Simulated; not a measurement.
An adatom of S (last atom) in a relaxed place, one a cell, on the (001) face of P; held atoms: 1, 2, 3, 4, 5, 6:

```
P S
1.0
     6.64505    0.00000    0.00000
    -1.66126    5.09576    0.00000
     0.00000    0.00000   24.65108
P S
12 1
Cartesian
  1.6613 4.0116 8.5000
  4.9838 4.0116 8.5000
  0.0000 4.0116 9.9842
  3.3225 4.0116 9.9842
  1.6613 1.0842 10.5834
  4.9838 1.0842 10.5834
  -0.0291 0.8059 12.0710
  3.2941 0.7697 12.2031
  1.7749 3.4936 11.9803
  5.1241 3.6727 12.1005
  0.1678 3.3889 13.6073
  3.4439 2.8592 13.3041
  2.3277 0.2898 14.1669
```

Theory: DFT PBE+D3(BJ), scalar-relativistic, plane waves, PAW. Settings: cutoff 420 eV, Γ-centred mesh 5×6×1 on the computed 13-atom cell, Gaussian smearing of 0.10 eV; no spin polarisation. A dipole correction removes the field between periodic images along c.

It hops 3.32 Å to the relaxed place at (0.865, 0.056) in fractions of a and b. The path is a climbing-image nudged elastic band with five inner images; energies are free energies at this smearing.

Q: How high is the barrier for this hop?

A: 0.97 eV forward and 0.97 eV backward.

| image | path length, all atoms (Å) | E − E_start (eV) | adatom x (Å) | y (Å) | height over the top atom (Å) |
| --- | --- | --- | --- | --- | --- |
| 0 | 0.00 | 0.000 | 2.33 | 0.29 | 0.56 |
| 1 | 0.74 | 0.360 | 2.90 | 0.01 | 0.68 |
| 2 | 1.47 | 0.970 | 3.46 | 0.09 | 0.84 |
| 3 | 2.12 | 0.642 | 4.00 | 0.08 | 0.69 |
| 4 | 2.77 | 0.413 | 4.51 | 0.27 | 0.58 |
| 5 | 3.42 | 0.229 | 5.10 | 0.32 | 0.58 |
| 6 | 4.07 | 0.000 | 5.65 | 0.29 | 0.56 |

Q: What does the highest image look like?

A:
```yaml
crystal:
  lattice:
    - [6.64505, 0.00000, 0.00000]
    - [-1.66126, 5.09576, 0.00000]
    - [0.00000, 0.00000, 24.65108]
  atoms:
    - { symbol: P, position: [0.44681, 0.78724, 0.34481] }
    - { symbol: P, position: [0.94681, 0.78724, 0.34481] }
    - { symbol: P, position: [0.19681, 0.78724, 0.40502] }
    - { symbol: P, position: [0.69681, 0.78724, 0.40502] }
    - { symbol: P, position: [0.30319, 0.21276, 0.42933] }
    - { symbol: P, position: [0.80319, 0.21276, 0.42933] }
    - { symbol: P, position: [0.03732, 0.15529, 0.48933] }
    - { symbol: P, position: [0.54257, 0.15222, 0.49571] }
    - { symbol: P, position: [0.41266, 0.66774, 0.47865] }
    - { symbol: P, position: [0.92453, 0.70195, 0.49176] }
    - { symbol: P, position: [0.15226, 0.55134, 0.54094] }
    - { symbol: P, position: [0.62442, 0.56396, 0.53917] }
    - { symbol: S, position: [0.52580, 0.01749, 0.57514] }
```

Other mechanisms, such as exchange with a surface atom, weren't sought.

Spin polarisation was left out, and a magnetic state may lie lower.

Cost: 1 run of about 24 core-minutes, on Intel Xeon Platinum 8375C (Ice Lake) (shared hosts).